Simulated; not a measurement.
Geometry optimisation: input, command and trajectory.

```yaml
crystal:
  lattice:
    - [3.9906825398, 0.0, 0.0]
    - [0.0, 3.9906825398, 0.0]
    - [0.0, 0.0, 3.9906825398]
  atoms:
    - { symbol: Ti, position: [0.0, 0.0, 0.0] }
    - { symbol: Pd, position: [0.0, 0.5, 0.5] }
    - { symbol: Pd, position: [0.5, 0.0, 0.5] }
    - { symbol: Pd, position: [0.5, 0.5, 0.0] }
basis:
  ecutwfc: 420
kpoints:
  mp_grid: { grid: [10, 10, 10] }
hamiltonian:
  xc: pbe
scf:
  occupations: { method: gaussian, width: 0.1 }
output:
  forces: true
  stress: true
  eigenvalues: true
relax:
  adjacent_minimum: "off"
  f_tol: 0.01
  max_steps: 60
  cell: { stress_tol: 0.1 }
```

```bash
dft run input.yaml --threads 1 --pin off --max-ram 2560MiB --backend cpu --events-out ev --progress --plain --runs-dir out
```

Theory: DFT PBE, scalar-relativistic, plane waves, PAW.

Of 5 frames 5 are shown, positions in Å and forces in eV/Å; the SCF threshold varies from step to step. Steps run on the plane waves of an earlier cell, with a Pulay correction in the pressure. The basis is chosen afresh for the last frame, the zero of the energies, and at times for earlier ones too; energy and pressure step there, also at an unchanged geometry. The mark taken_back stands on steps that the optimiser undid.

```xyz
4
Lattice="3.9907 0.0000 0.0000 0.0000 3.9907 0.0000 0.0000 0.0000 3.9907" Properties=species:S:1:pos:R:3:forces:R:3 pbc="T T T" step=1 free_energy_over_end_meV_per_atom=20.03 pressure_GPa=-7.89
Ti    0.0000    0.0000    0.0000    0.0000    0.0000    0.0000
Pd    0.0000    1.9953    1.9953    0.0000    0.0000    0.0000
Pd    1.9953    0.0000    1.9953    0.0000    0.0000    0.0000
Pd    1.9953    1.9953    0.0000    0.0000    0.0000    0.0000
4
Lattice="3.8477 0.0000 0.0000 0.0000 3.8477 0.0000 0.0000 0.0000 3.8477" Properties=species:S:1:pos:R:3:forces:R:3 pbc="T T T" step=2 free_energy_over_end_meV_per_atom=31.10 pressure_GPa=12.38 taken_back
Ti    0.0000    0.0000    0.0000    0.0000    0.0000    0.0000
Pd    0.0000    1.9238    1.9238    0.0000    0.0000    0.0000
Pd    1.9238    0.0000    1.9238    0.0000    0.0000    0.0000
Pd    1.9238    1.9238    0.0000    0.0000    0.0000    0.0000
4
Lattice="3.9325 0.0000 0.0000 0.0000 3.9325 0.0000 0.0000 0.0000 3.9325" Properties=species:S:1:pos:R:3:forces:R:3 pbc="T T T" step=3 free_energy_over_end_meV_per_atom=0.01 pressure_GPa=-1.06
Ti    0.0000    0.0000    0.0000    0.0000    0.0000    0.0000
Pd    0.0000    1.9663    1.9663    0.0000    0.0000    0.0000
Pd    1.9663    0.0000    1.9663    0.0000    0.0000    0.0000
Pd    1.9663    1.9663    0.0000    0.0000    0.0000    0.0000
4
Lattice="3.9248 0.0000 0.0000 0.0000 3.9248 0.0000 0.0000 0.0000 3.9248" Properties=species:S:1:pos:R:3:forces:R:3 pbc="T T T" step=4 free_energy_over_end_meV_per_atom=-0.32 pressure_GPa=-0.02
Ti    0.0000    0.0000    0.0000    0.0000    0.0000    0.0000
Pd    0.0000    1.9624    1.9624    0.0000    0.0000    0.0000
Pd    1.9624    0.0000    1.9624    0.0000    0.0000    0.0000
Pd    1.9624    1.9624    0.0000    0.0000    0.0000    0.0000
4
Lattice="3.9248 0.0000 0.0000 0.0000 3.9248 0.0000 0.0000 0.0000 3.9248" Properties=species:S:1:pos:R:3:forces:R:3 pbc="T T T" step=5 free_energy_over_end_meV_per_atom=0.00 pressure_GPa=0.00
Ti    0.0000    0.0000    0.0000    0.0000    0.0000    0.0000
Pd    0.0000    1.9624    1.9624    0.0000    0.0000    0.0000
Pd    1.9624    0.0000    1.9624    0.0000    0.0000    0.0000
Pd    1.9624    1.9624    0.0000    0.0000    0.0000    0.0000
```

The run took 20 s on 1 thread of Intel(R) Xeon(R) 6975P-C (Granite Rapids), on a shared host, peak memory 0.47 GiB.